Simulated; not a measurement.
**ScHO2: a single-point run**

Aim: a sound single-point run of ScHO2. The structure is shown as the input types it.

Computed with an electronic-structure code (density functional or hybrid calculation with the settings of its input, plane waves (as first typed), unless a step's input says otherwise).

**1. The structure to begin with**

Symmetry: R-3m, No. 166, trigonal system. Conventional cell: a = 3.203 Å, b = 3.203 Å, c = 13.420 Å, α = 90.00°, β = 90.00°, γ = 120.00°. Sc (site symmetry -3m) is surrounded by 6 O at 2.12 Å. H (site symmetry -3m) is surrounded by 2 O at 1.20 Å. Around O (site symmetry 3m) lie 1 H at 1.20 Å.

As a file:

```xyz
4
Lattice="1.6016 0.9247 4.4732 -1.6016 0.9247 4.4732 0.0000 -1.8494 4.4732" Properties=species:S:1:pos:R:3 pbc="T T T"
Sc    0.0000    0.0000    0.0000
H     0.0000    0.0000    6.7098
O     0.0000    0.0000    7.9148
O     0.0000    0.0000    5.5048
```

**2. Running it**

File input.yaml:

```yaml
crystal:
  lattice:
    - [1.6016150647, 0.9246928887, 4.4731943132]
    - [-1.6016150647, 0.9246928887, 4.4731943132]
    - [0.0, -1.8493857775, 4.4731943132]
  atoms:
    - { symbol: Sc, position: [0.0, 0.0, 0.0] }
    - { symbol: H, position: [0.5, 0.5, 0.5] }
    - { symbol: O, position: [0.5897940841, 0.5897940841, 0.5897940841] }
    - { symbol: O, position: [0.4102059159, 0.4102059159, 0.4102059159] }
kpoints:
  mp_grid: { grid: [6, 6, 6] }
hamiltonian:
  xc: pbesol
scf:
  occupations: { method: fixed }
  n_extra_bands: 5
  max_iter: 86
output:
  forces: true
  stress: true
  eigenvalues: true
basis:
  ecutrho_ratio: 1
```

Started as:

```bash
$ dft run input.yaml --threads 4 --pin off --max-ram 4608MiB --backend cpu --events-out ev --progress --plain --runs-dir out
```

What happens when this is run?

This run ends as converged, with warnings (cutoff below recommended). Its log warns: «basis.ecutrho_ratio = 1 (ecutrho = 420 eV) is below the records' recommended 1680 eV»

In the input, basis.ecutrho_ratio is 1. The density cutoff must be at least four times the energy cutoff of the waves.

To check: delete basis.ecutrho_ratio (the default then holds).

Timing: of two timed runs behind this (inputs of 4 atoms), the shorter needed 0.94 s of wall time and the longer 1.2 s, on 4 threads of Arm Neoverse N1. Among them: PBEsol single point, 0.94 s. The hosts were shared, so the times are rough. The program was a development build.
